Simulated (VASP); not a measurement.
Wanted: an ASE script for a VASP 6.6.1 run.

- Task: single point
- Functional: PBE
- Potentials or basis: VASP PAW PBE potentials, release 64 (Ge_d, S)
- Cutoff: 520 eV
- k mesh: 8 × 8 × 3
- Occupations: gaussian, width 0.05 eV
- Spin: no spin polarisation
- Further INCAR settings: ALGO = Normal; EDIFF = 1.00e-06; NBANDS = 35

Crystal: GeS2.

```
CELL_PARAMETERS angstrom
3.48735 0.00000 0.00000
0.00000 3.48735 0.00000
0.00000 0.00000 11.38043
ATOMIC_POSITIONS crystal
Ge 0.50000 0.50000 0.00000
Ge 0.00000 0.00000 0.50000
S 0.50000 0.00000 0.12346
S 0.50000 0.00000 0.62346
S 0.00000 0.50000 0.37654
S 0.00000 0.50000 0.87654
```

Measurements of this composition are mostly on another form, of space group No. 14.

The input as run:

run.py

```python
from ase.calculators.vasp import Vasp
from ase.dft.bandgap import bandgap
from ase.spacegroup import crystal

atoms = crystal(
    ['Ge', 'S'],
    basis=[[0.5, 0.5, 0.0], [0.5, 0.0, 0.12345634]],
    spacegroup=137,
    setting=1,
    cellpar=[3.48734955, 3.48734955, 11.38042621, 90.0, 90.0, 90.0],
    primitive_cell=True,
)
calc = Vasp(
    directory='calc',
    xc='pbe',
    pp='PBE',
    setups='materialsproject',
    prec='Accurate',
    encut=520,
    ediff=1e-06,
    ismear=0,
    sigma=0.05,
    lreal=False,
    lasph=True,
    nelm=60,
    algo='Normal',
    isif=2,
    lwave=False,
    lcharg=False,
    kpts=[8, 8, 3],
    gamma=True,
    nbands=35,
)
atoms.calc = calc

print('energy (eV):', atoms.get_potential_energy())
print('free energy (eV):', atoms.get_potential_energy(force_consistent=True))
print('forces (eV/A):')
print(atoms.get_forces())
print('stress (eV/A^3, Voigt):', atoms.get_stress())
print('Fermi level (eV):', calc.get_fermi_level())
gap, top, bottom = bandgap(calc)
print('band gap (eV):', gap, 'from (spin, k, band)', top, 'to', bottom)
```

Potentials or basis: VASP PAW PBE potentials, release 64 (Ge_d, S).

Launch:

```console
$ python run.py
```

Results of the run:

```yaml
Pressure: 2.2 GPa
Largest_force: 0.271 eV/Å
Band_gap_on_the_k_mesh: 1.17 eV, indirect (least direct gap 1.41 eV)
```

Caveat: an odd mesh through Γ misses points on the zone boundary, where band edges often lie; this functional lacks dispersion, which binds the layers, so the pressure and a relaxed spacing across them are unreliable.

Run time: 2 min on 1 thread of Intel(R) Xeon(R) Platinum 8259CL CPU @ 2.50GHz (Skylake/Cascade Lake), with other jobs on the host, peak memory 0.3 GiB.
